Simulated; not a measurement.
InGa3N4: strain energy, fitted

InGa3N4, P3m1, a = 3.264 Å, c = 10.713 Å. The structure is a Materials Project entry; whether it is the stable form wasn't checked. The program: PBEsol, PAW, 420 eV, Γ-centred 12×12×4 mesh on 8 atoms, Gaussian smearing 0.02 eV; no spin polarisation. Series: biaxial strain in the a-b plane, c and atoms relaxed; x is the strain in per cent. y is the free energy over the unstrained cell, V0 = 12.356 Å³/atom.

| x (%) | y (meV/atom) |
| --- | --- |
| -2.0 | ? |
| -1.0 | 2.77 |
| 0.0 | 0.00 |
| 1.0 | 2.65 |
| 2.0 | 10.37 |

Task: Fit y = c2 x² + c3 x³ to the other rows, turn c2 into a modulus, and predict the missing energy.

Result: Least squares on the rows shown. y = 2.710 x² − 0.05902 x³. In eV per unit strain² c2 is 27.10; M is the biaxial modulus (E = M V0 ε²): 27.10 × 160.2 / (12.356) = 351 GPa. At x = -2.0 the fit asked for gives 11.31 meV/atom. The run gave 11.36 meV/atom, so the fit is 0.05 meV/atom too low, a small miss on the scale of the series. The form still works here, 33 % of the fitted range beyond its end.

Cost: 5 runs of about 3.6 core-minutes in all, on AMD EPYC 9R45 (Zen 5) (shared hosts).